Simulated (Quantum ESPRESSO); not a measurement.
# TlCrS2 (R3m) in Quantum ESPRESSO: single point with PBE

Aim: the single point of TlCrS2 with PBE.

Everything below comes from runs of Quantum ESPRESSO 7.5. Logs are shortened: lines on timing, memory, paths and dates and some standing lists are left out, and cuts for length are marked.

### 1 The crystal as given

The structure is trigonal, space group R3m (No. 160). The conventional cell has a = 3.538 Å, b = 3.538 Å, c = 21.920 Å, α = 90.00°, β = 90.00°, γ = 120.00°. Tl (site symmetry 3m) has 6 S at 3.16 Å and 6 Tl at 3.54 Å as nearest neighbours. Cr (site symmetry 3m) has 6 S at 2.39 Å as nearest neighbours. S (site symmetry 3m) is surrounded by 3 Cr at 2.39 Å. Around S (site symmetry 3m) lie 3 Cr at 2.39 Å.

### 2 Single point, PBE, collinear spin, ferromagnetic start

Input file pw.in:

```
&CONTROL
  calculation = 'scf'
  prefix = 'pwscf'
  outdir = './tmp'
  pseudo_dir = './pseudo'
  tprnfor = .true.
  tstress = .true.
  disk_io = 'nowf'
/
&SYSTEM
  ibrav = 0
  nat = 4
  ntyp = 3
  ecutwfc = 55
  ecutrho = 440
  nbnd = 31
  occupations = 'smearing'
  smearing = 'fd'
  degauss = 0.00367493
  nspin = 2
  starting_magnetization(1) = 0
  starting_magnetization(2) = 0.3214
  starting_magnetization(3) = 0
/
&ELECTRONS
  conv_thr = 8d-10
  electron_maxstep = 120
  mixing_beta = 0.3
/
ATOMIC_SPECIES
Tl   204.3800 Tl_pbe_v1.2.uspp.F.UPF
Cr    51.9961 cr_pbe_v1.5.uspp.F.UPF
S     32.0600 s_pbe_v1.4.uspp.F.UPF
CELL_PARAMETERS angstrom
   1.7690000000    1.0213326262    7.3066666667
  -1.7690000000    1.0213326262    7.3066666667
   0.0000000000   -2.0426652524    7.3066666667
ATOMIC_POSITIONS crystal
Tl     0.8333000000    0.8333000000    0.8333000000
Cr     0.0000000000    0.0000000000    0.0000000000
S      0.3900000000    0.3900000000    0.3900000000
S      0.6100000000    0.6100000000    0.6100000000
K_POINTS automatic
9 9 9 0 0 0
```

Potentials or basis: SSSP 1.3 efficiency PBE.

On the command line:

```console
> OMP_NUM_THREADS=1 pw.x -in pw.in > pw.out
```

pw.out:

```text
This program is part of the open-source Quantum ESPRESSO suite
     for quantum simulation of materials; please cite
[... 9 lines left out ...]
     --------------------
     sticks:   dense  smooth     PW     G-vecs:    dense   smooth      PW
     Sum        3259    1627    513                83361    29507    5269

     Using Slab Decomposition

     bravais-lattice index     =            0
     lattice parameter (alat)  =      14.3370  a.u.
     unit-cell volume          =     534.5178 (a.u.)^3
     number of atoms/cell      =            4
     number of atomic types    =            3
     number of electrons       =        39.00
     number of Kohn-Sham states=           31
     kinetic-energy cutoff     =      55.0000  Ry
     charge density cutoff     =     440.0000  Ry
     scf convergence threshold =      8.0E-10
     mixing beta               =       0.3000
     number of iterations used =            8  plain     mixing
     Exchange-correlation=  SLA  PW   PBX  PBC
                           (   1   4   3   4   0   0   0)

     celldm(1)=  14.337015  celldm(2)=   0.000000  celldm(3)=   0.000000
     celldm(4)=   0.000000  celldm(5)=   0.000000  celldm(6)=   0.000000

     crystal axes: (cart. coord. in units of alat)
               a(1) = (   0.233167   0.134619   0.963074 )
               a(2) = (  -0.233167   0.134619   0.963074 )
               a(3) = (   0.000000  -0.269239   0.963074 )

     reciprocal axes: (cart. coord. in units 2 pi/alat)
               b(1) = (  2.144381  1.238059  0.346114 )
               b(2) = ( -2.144381  1.238059  0.346114 )
               b(3) = (  0.000000 -2.476118  0.346114 )

     PseudoPot. # 1 for Tl read from file:
     Tl_pbe_v1.2.uspp.F.UPF
     Pseudo is Ultrasoft + core correction, Zval = 13.0
     Generated by new atomic code, or converted to UPF format
     Using radial grid of  899 points,  6 beta functions with:
                l(1) =   0
                l(2) =   0
                l(3) =   1
                l(4) =   1
                l(5) =   2
                l(6) =   2
     Q(r) pseudized with  6 coefficients,  rinner =    1.100   1.100   1.100
                                                       1.100   1.100

     PseudoPot. # 2 for Cr read from file:
     cr_pbe_v1.5.uspp.F.UPF
     Pseudo is Ultrasoft + core correction, Zval = 14.0
     Generated by new atomic code, or converted to UPF format
     Using radial grid of  857 points,  6 beta functions with:
                l(1) =   0
                l(2) =   0
                l(3) =   1
                l(4) =   1
                l(5) =   2
                l(6) =   2
     Q(r) pseudized with  8 coefficients,  rinner =    0.950   0.950   0.950
                                                       0.950   0.950

     PseudoPot. # 3 for S  read from file:
     s_pbe_v1.4.uspp.F.UPF
     Pseudo is Ultrasoft + core correction, Zval =  6.0
     Generated by new atomic code, or converted to UPF format
     Using radial grid of  907 points,  6 beta functions with:
                l(1) =   0
                l(2) =   0
                l(3) =   1
                l(4) =   1
                l(5) =   2
                l(6) =   2
     Q(r) pseudized with  8 coefficients,  rinner =    1.300   1.300   1.300
                                                       1.300   1.300

     atomic species   valence    mass     pseudopotential
     Tl               13.00   204.38000     Tl( 1.00)
     Cr               14.00    51.99610     Cr( 1.00)
     S                 6.00    32.06000     S ( 1.00)

     Starting magnetic structure
     atomic species   magnetization
     Tl              0.000
     Cr              0.321
     S               0.000

      6 Sym. Ops. (no inversion) found

   Cartesian axes

     site n.     atom                  positions (alat units)
         1        Tl     tau(   1) = (   0.0000000  -0.0000000   2.4075874  )
         2        Cr     tau(   2) = (   0.0000000   0.0000000   0.0000000  )
         3        S      tau(   3) = (  -0.0000000   0.0000000   1.1267960  )
         4        S      tau(   4) = (  -0.0000000  -0.0000000   1.7624245  )

     number of k points=    85  Fermi-Dirac smearing, width (Ry)=  0.0037
                       cart. coord. in units 2pi/alat
        k(    1) = (   0.0000000   0.0000000   0.0000000), wk =   0.0013717
        k(    2) = (   0.0000000  -0.2751243   0.0384571), wk =   0.0082305
        k(    3) = (   0.0000000  -0.5502485   0.0769142), wk =   0.0082305
        k(    4) = (   0.0000000  -0.8253728   0.1153714), wk =   0.0082305
        k(    5) = (   0.0000000  -1.1004971   0.1538285), wk =   0.0082305
        k(    6) = (  -0.2382646  -0.1375621   0.0769142), wk =   0.0082305
[... 77 lines left out ...]
        k(   84) = (  -0.0000000   0.0000000   0.4614855), wk =   0.0027435
        k(   85) = (  -0.0000000   2.2009941   0.1538285), wk =   0.0082305

     Dense  grid:    83361 G-vectors     FFT dimensions: (  96,  96,  96)

     Smooth grid:    29507 G-vectors     FFT dimensions: (  72,  72,  72)

     Check: negative core charge=   -0.000003
     Generating pointlists ...
     new r_m :   0.1718 (alat units)  2.4629 (a.u.) for type    1
     new r_m :   0.1300 (alat units)  1.8636 (a.u.) for type    2
     new r_m :   0.1300 (alat units)  1.8636 (a.u.) for type    3

     Initial potential from superposition of free atoms

     starting charge      37.9950, renormalised to      39.0000

     negative rho (up, down):  2.642E-02 2.611E-02
     Starting wfcs are   27 randomized atomic wfcs +    4 random wfcs

     Self-consistent Calculation

     iteration #  1     ecut=    55.00 Ry     beta= 0.30
     Davidson diagonalization with overlap
     ethr =  1.00E-02,  avg # of iterations =  6.0

     negative rho (up, down):  2.676E-02 2.732E-02

     total energy              =    -367.31726839 Ry
     estimated scf accuracy    <       4.23111611 Ry

     total magnetization       =     3.45 Bohr mag/cell
     absolute magnetization    =     3.58 Bohr mag/cell

     iteration #  2     ecut=    55.00 Ry     beta= 0.30
     Davidson diagonalization with overlap
     ethr =  1.00E-02,  avg # of iterations =  2.2

     negative rho (up, down):  2.669E-02 2.737E-02

     total energy              =    -367.52665107 Ry
     estimated scf accuracy    <      12.88645856 Ry

     total magnetization       =     0.57 Bohr mag/cell
     absolute magnetization    =     0.76 Bohr mag/cell

     iteration #  3     ecut=    55.00 Ry     beta= 0.30
     Davidson diagonalization with overlap
     ethr =  1.00E-02,  avg # of iterations =  1.7

     negative rho (up, down):  2.614E-02 2.769E-02

     total energy              =    -368.79431641 Ry
     estimated scf accuracy    <       0.18309236 Ry

     total magnetization       =     3.01 Bohr mag/cell
     absolute magnetization    =     3.48 Bohr mag/cell

     iteration #  4     ecut=    55.00 Ry     beta= 0.30
     Davidson diagonalization with overlap
     ethr =  4.69E-04,  avg # of iterations =  2.3

     negative rho (up, down):  2.556E-02 2.871E-02

     total energy              =    -368.81404521 Ry
     estimated scf accuracy    <       0.03950463 Ry

     total magnetization       =     3.00 Bohr mag/cell
     absolute magnetization    =     3.40 Bohr mag/cell

     iteration #  5     ecut=    55.00 Ry     beta= 0.30
     Davidson diagonalization with overlap
     ethr =  1.01E-04,  avg # of iterations =  4.2

     negative rho (up, down):  2.539E-02 2.915E-02

     total energy              =    -368.82305899 Ry
     estimated scf accuracy    <       0.02319216 Ry

     total magnetization       =     2.93 Bohr mag/cell
     absolute magnetization    =     3.29 Bohr mag/cell

     iteration #  6     ecut=    55.00 Ry     beta= 0.30
     Davidson diagonalization with overlap
     ethr =  5.95E-05,  avg # of iterations =  1.9

     negative rho (up, down):  2.530E-02 2.915E-02

     total energy              =    -368.82501548 Ry
     estimated scf accuracy    <       0.00110167 Ry

     total magnetization       =     2.97 Bohr mag/cell
     absolute magnetization    =     3.31 Bohr mag/cell

     iteration #  7     ecut=    55.00 Ry     beta= 0.30
     Davidson diagonalization with overlap
     c_bands:  1 eigenvalues not converged
     ethr =  2.82E-06,  avg # of iterations =  9.1

     negative rho (up, down):  2.520E-02 2.906E-02

     total energy              =    -368.82532710 Ry
     estimated scf accuracy    <       0.00026171 Ry

     total magnetization       =     2.98 Bohr mag/cell
     absolute magnetization    =     3.31 Bohr mag/cell

     iteration #  8     ecut=    55.00 Ry     beta= 0.30
     Davidson diagonalization with overlap
     ethr =  6.71E-07,  avg # of iterations =  2.0

     negative rho (up, down):  2.519E-02 2.903E-02

     total energy              =    -368.82541471 Ry
     estimated scf accuracy    <       0.00002939 Ry

     total magnetization       =     2.98 Bohr mag/cell
     absolute magnetization    =     3.30 Bohr mag/cell

     iteration #  9     ecut=    55.00 Ry     beta= 0.30
     Davidson diagonalization with overlap
     ethr =  7.54E-08,  avg # of iterations =  2.5

     negative rho (up, down):  2.516E-02 2.895E-02

     total energy              =    -368.82542789 Ry
     estimated scf accuracy    <       0.00001673 Ry

     total magnetization       =     2.98 Bohr mag/cell
     absolute magnetization    =     3.29 Bohr mag/cell

     iteration # 10     ecut=    55.00 Ry     beta= 0.30
     Davidson diagonalization with overlap
     ethr =  4.29E-08,  avg # of iterations =  2.0

     negative rho (up, down):  2.515E-02 2.891E-02

     total energy              =    -368.82543551 Ry
     estimated scf accuracy    <       0.00000261 Ry

     total magnetization       =     2.98 Bohr mag/cell
     absolute magnetization    =     3.29 Bohr mag/cell

     iteration # 11     ecut=    55.00 Ry     beta= 0.30
     Davidson diagonalization with overlap
     ethr =  6.68E-09,  avg # of iterations =  3.0

     negative rho (up, down):  2.514E-02 2.889E-02

     total energy              =    -368.82543806 Ry
     estimated scf accuracy    <       0.00000038 Ry

     total magnetization       =     2.98 Bohr mag/cell
     absolute magnetization    =     3.29 Bohr mag/cell

     iteration # 12     ecut=    55.00 Ry     beta= 0.30
     Davidson diagonalization with overlap
     ethr =  9.68E-10,  avg # of iterations =  4.0

     negative rho (up, down):  2.514E-02 2.889E-02

     total energy              =    -368.82543902 Ry
     estimated scf accuracy    <       0.00000013 Ry

     total magnetization       =     2.98 Bohr mag/cell
     absolute magnetization    =     3.28 Bohr mag/cell

     iteration # 13     ecut=    55.00 Ry     beta= 0.30
     Davidson diagonalization with overlap
     ethr =  3.33E-10,  avg # of iterations =  1.9

     negative rho (up, down):  2.514E-02 2.888E-02

     total energy              =    -368.82543937 Ry
     estimated scf accuracy    <       0.00000001 Ry

     total magnetization       =     2.98 Bohr mag/cell
     absolute magnetization    =     3.28 Bohr mag/cell

     iteration # 14     ecut=    55.00 Ry     beta= 0.30
     Davidson diagonalization with overlap
     ethr =  3.69E-11,  avg # of iterations =  3.8

     negative rho (up, down):  2.514E-02 2.888E-02

     total energy              =    -368.82543953 Ry
     estimated scf accuracy    <          4.0E-09 Ry

     total magnetization       =     2.98 Bohr mag/cell
     absolute magnetization    =     3.28 Bohr mag/cell

     iteration # 15     ecut=    55.00 Ry     beta= 0.30
     Davidson diagonalization with overlap
     ethr =  1.02E-11,  avg # of iterations =  2.5

     negative rho (up, down):  2.514E-02 2.888E-02

     Magnetic moment per site  (integrated on atomic sphere of radius R)
     atom   1 (R=0.172)  charge= 11.3178  magn=  0.0140
     atom   2 (R=0.130)  charge= 11.8815  magn=  2.6602
     atom   3 (R=0.130)  charge=  4.0973  magn= -0.0417
     atom   4 (R=0.130)  charge=  4.0957  magn= -0.0510

     End of self-consistent calculation

     Number of k-points >= 100: set verbosity='high' to print the bands.

     the Fermi energy is    10.1462 ev

!    total energy              =    -368.82543967 Ry
     estimated scf accuracy    <          6.5E-10 Ry
     smearing contrib. (-TS)   =      -0.00045256 Ry
     internal energy E=F+TS    =    -368.82498711 Ry

     The total energy is F=E-TS. E is the sum of the following terms:
     one-electron contribution =    -139.18016299 Ry
     hartree contribution      =      91.59119692 Ry
     xc contribution           =    -101.65425027 Ry
     ewald contribution        =    -219.58177077 Ry

     total magnetization       =     2.98 Bohr mag/cell
     absolute magnetization    =     3.28 Bohr mag/cell

     convergence has been achieved in  15 iterations

     negative rho (up, down):  2.514E-02 2.888E-02

     Forces acting on atoms (cartesian axes, Ry/au):

     atom    1 type  1   force =     0.00000000   -0.00000000    0.00049321
     atom    2 type  2   force =    -0.00000000    0.00000000    0.00307109
     atom    3 type  3   force =     0.00000000    0.00000000    0.00950061
     atom    4 type  3   force =    -0.00000000   -0.00000000   -0.01306491

     Total force =     0.016451     Total SCF correction =     0.000014

     Computing stress (Cartesian axis) and pressure

     negative rho (up, down):  2.514E-02 2.888E-02
          total   stress  (Ry/bohr**3)                   (kbar)     P=       39.93
   0.00027215   0.00000000   0.00000000           40.03        0.00        0.00
   0.00000000   0.00027215  -0.00000000            0.00       40.03       -0.00
  -0.00000000  -0.00000000   0.00026996           -0.00       -0.00       39.71

=------------------------------------------------------------------------------=
   JOB DONE.
=------------------------------------------------------------------------------=
```

It took 27 min on 1 thread of Arm Neoverse V2, shared host; peak memory 0.72 GiB.

What came out:

```yaml
Free_energy: -5018.1257 eV
Pressure: 4.0 GPa
Largest_force: 0.336 eV/Å
Band_gap_on_the_k_mesh: 0.02 eV, indirect (least direct gap 0.72 eV)
Net_moment: 2.98 μB per cell
Absolute_moment: 3.28 μB per cell
Site_moments: Tl +0.01; Cr +2.66; S -0.04, -0.05 μB
Valence_electrons_inside_the_program's_atomic_spheres: Tl 11.32; Cr 11.88; S 4.10
```

Forces on the atoms (eV/Å):
```
Tl   0.000  0.000  0.013
Cr   0.000  0.000  0.079
S    0.000  0.000  0.244
S    0.000  0.000 -0.336
```

Caveat: spin-orbit coupling is left out, which as a rule narrows the gap of such compounds by several tenths of an eV; an odd mesh through Γ misses points on the zone boundary, where band edges often lie; a cell with one magnetic atom can't hold antiferromagnetic order, which such compounds often take. PBE gaps usually lie below the measured ones, often by a third to a half.
